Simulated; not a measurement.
An input (plane waves, PAW) for Ti2O that has something wrong with it:

```yaml
crystal:
  lattice:
    - [2.979753397422, 0.0, 0.0]
    - [-1.489876698711, 2.580542139181, 0.0]
    - [0.0, 0.0, 4.8026109122]
  atoms:
    - { symbol: Ti, position: [0.6666666666667, 0.3333333333333, 0.2660431969], spin: 2.0 }
    - { symbol: Ti, position: [0.3333333333333, 0.6666666666667, 0.7339568031], spin: 2.0 }
    - { symbol: O, position: [0.0, 0.0, 0.0] }
basis:
  ecutwfc: 420
  ecutrho_ratio: 1
kpoints:
  mp_grid: { grid: [14, 14, 8] }
hamiltonian:
  xc: pbe
scf:
  occupations: { method: gaussian, width: 0.05 }
  max_iter: 80
output:
  forces: true
  stress: true
magnetization:
  spin_polarized: true
```

Launched as:
```sh
dft run input.yaml --threads 2 --pin off --max-ram 2662MiB --backend cpu --events-out ev --progress --plain --runs-dir out
```

What the program printed:

```
Warning: basis.ecutrho_ratio = 1 (ecutrho = 420 eV) is below the records' recommended 1680 eV
```

```
SCF iter   1: F=—  HF=-5574.010379 eV  |F-HF|=—  |Δ(HF+E_count)|=         —  Δρ=1.28e-1 (↑1.20e-1 ↓1.28e-1)  dr2=1.68e1  dr2_m=3.29e0  M=0.165 μB ∫|m|=0.472 μB  β_m=0.30  ethr=3.10e-3  ⟨swp⟩=4.4  Hψ=26007  notcnv=0
Mixer restart at iter 1: flushing history
SCF iter   2: F=—  HF=-5572.525429 eV  |F-HF|=—  |Δ(HF+E_count)|=    1.48e0  Δρ=7.98e-2 (↑7.98e-2 ↓7.78e-2)  dr2=6.23e0  dr2_m=1.74e0  M=0.136 μB ∫|m|=0.338 μB  β_m=0.51  ethr=3.10e-3  ⟨swp⟩=2.0  Hψ=13618  notcnv=0  defer=496
SCF iter   3: F=—  HF=-5571.074050 eV  |F-HF|=—  |Δ(HF+E_count)|=    1.45e0  Δρ=2.98e-2 (↑2.38e-2 ↓2.98e-2)  dr2=1.86e0  dr2_m=1.47e-1  M=0.048 μB ∫|m|=0.146 μB  β_m=0.58  ethr=3.10e-3  ⟨swp⟩=2.0  Hψ=12229  notcnv=0  defer=508
SCF iter   4: F=—  HF=-5570.648781 eV  |F-HF|=—  |Δ(HF+E_count)|=   4.25e-1  Δρ=9.87e-3 (↑9.87e-3 ↓7.06e-3)  dr2=2.68e-1  dr2_m=8.65e-3  M=-0.011 μB ∫|m|=0.021 μB  β_m=0.79  ethr=3.10e-3  ⟨swp⟩=2.0  Hψ=11625  notcnv=0  defer=505
SCF iter   5: F=—  HF=-5570.571370 eV  |F-HF|=—  |Δ(HF+E_count)|=   7.74e-2  Δρ=2.69e-3 (↑2.69e-3 ↓2.29e-3)  dr2=5.66e-3  dr2_m=8.56e-4  M=-0.004 μB ∫|m|=0.010 μB  β_m=0.82  ethr=8.94e-4  ⟨swp⟩=2.0  Hψ=11520  notcnv=0  defer=501
SCF iter   6: F=—  HF=-5570.570464 eV  |F-HF|=—  |Δ(HF+E_count)|=   9.06e-4  Δρ=7.16e-4 (↑5.51e-4 ↓7.16e-4)  dr2=5.29e-4  dr2_m=1.61e-5  M=0.000 μB ∫|m|=0.004 μB  β_m=0.91  ethr=1.89e-5  ⟨swp⟩=2.5  Hψ=12998  notcnv=0  defer=500
SCF iter   7: F=—  HF=-5570.570490 eV  |F-HF|=—  |Δ(HF+E_count)|=   2.65e-5  Δρ=1.81e-4 (↑1.48e-4 ↓1.81e-4)  dr2=3.48e-5  dr2_m=9.34e-7  M=0.001 μB ∫|m|=0.002 μB  β_m=0.95  ethr=1.76e-6  ⟨swp⟩=2.2  Hψ=9754  notcnv=0  defer=500
SCF iter   8: F=—  HF=-5570.570010 eV  |F-HF|=—  |Δ(HF+E_count)|=   4.80e-4  Δρ=8.32e-5 (↑5.15e-5 ↓8.32e-5)  dr2=5.70e-6  dr2_m=3.31e-7  M=0.000 μB ∫|m|=0.001 μB  β_m=0.98  ethr=1.16e-7  ⟨swp⟩=2.0  Hψ=11769  notcnv=0  defer=500
SCF iter   9: F=—  HF=-5570.570012 eV  |F-HF|=—  |Δ(HF+E_count)|=   1.57e-6  Δρ=1.33e-5 (↑1.07e-5 ↓1.33e-5)  dr2=1.76e-7  dr2_m=8.93e-9  M=0.000 μB ∫|m|=0.000 μB  β_m=0.96  ethr=1.90e-8  ⟨swp⟩=2.3  Hψ=10480  notcnv=0  defer=500
SCF iter  10: F=—  HF=-5570.570012 eV  |F-HF|=—  |Δ(HF+E_count)|=   1.73e-8  Δρ=4.97e-6 (↑4.14e-6 ↓4.97e-6)  dr2=1.61e-8  dr2_m=1.41e-9  M= 0.000 μB ∫|m|=0.000 μB  β_m=0.98  ethr=5.88e-10  ⟨swp⟩=2.0  Hψ=11296  notcnv=0  defer=500
SCF iter  11: F=—  HF=-5570.570012 eV  |F-HF|=—  |Δ(HF+E_count)|=   1.19e-8  Δρ=1.19e-6 (↑1.07e-6 ↓1.19e-6)  dr2=1.50e-9  dr2_m=3.15e-11  M=0.000 μB ∫|m|=0.000 μB  β_m=0.99  ethr=5.37e-11  ⟨swp⟩=2.1  Hψ=11481  notcnv=0  defer=500
SCF iter  12: F=-5570.570012 eV  HF=-5570.570012 eV  |F-HF|=3.90e-10  |Δ(HF+E_count)|=  3.85e-10  Δρ=6.59e-7 (↑6.07e-7 ↓6.59e-7)  dr2=5.28e-10  dr2_m=1.33e-12  M=0.000 μB ∫|m|=0.000 μB  ethr=5.00e-12  ⟨swp⟩=6.1  Hψ=28947  notcnv=0
```

```
SCF 1 converged in 12 iterations: F = -5570.570012 eV  dr2 = 5.28e-10
SCF converged after 12 iterations
Magnetization: 0.0000 μB (15.0000 up, 15.0000 down)
Absolute magnetization: 0.0000 μB (∫|ρ↑−ρ↓|, with the PAW one-centre terms)
Per-site moments (μB) at R_I (Å): [(0.00000, 0.88396), (0.00000, 0.88396), (0.00000, 0.88396)]
Free energy (F): -5570.570012 eV
E sigma→0 (E₀):  -5570.569414 eV
Entropy (-TS):   -0.001195 eV (-0.398 meV/atom)
Fermi energy:    15.157371 eV
--- Forces (eV/Å), atoms counted from 1 ---
  atom   1  Ti     0.00000000     0.00000000    -0.15410838
  atom   2  Ti     0.00000000     0.00000000     0.15410838
  atom   3  O      0.00000000     0.00000000     0.00000000
--- Stress (GPa, compression-positive) ---
       14.790198       0.000000       0.000000
        0.000000      14.790198       0.000000
        0.000000       0.000000      13.460971
  P = ⅓ Tr σ = 14.3471 GPa (143.471 kbar)
settings of this run that can trade accuracy for cost: basis.ecutrho_ratio < 4. Do not mix this run's numbers with those of runs without the same settings; the input reference describes each key
```

**Question.** What is wrong with it?

**Answer.** A density cutoff of only 1 times the waves' cutoff, where the density, a product of two waves, needs 4 times. Against the sound input: basis.ecutrho_ratio: 4 → 1 (the cap on iterations is only a precaution).

The run converged all the same; its pressure of 14 GPa shows the fault against the sound run's. Its energy lies -288 meV/atom from the sound one. It ran for 14 s on 2 threads of Arm Neoverse V2 (shared host), peak memory 0.51 GiB. The run before the change (PBE, 420 eV, 14×14×8 mesh) gave:

| run | P (GPa) | gap on the mesh (eV) | cell moment (μB) | largest force component (eV/Å) |
| --- | --- | --- | --- | --- |
| sound | 0.0 | metal | 0.00 | 0.000 |
| spoiled | 14.3 | metal | 0.00 | 0.154 |

The two runs also differ in their start: the sound one had the moments 0.05, 0.05, 0.00 μB typed, and went on from the state of an earlier run.

The chain of runs began from a cell as deposited in COD, expanded in volume.
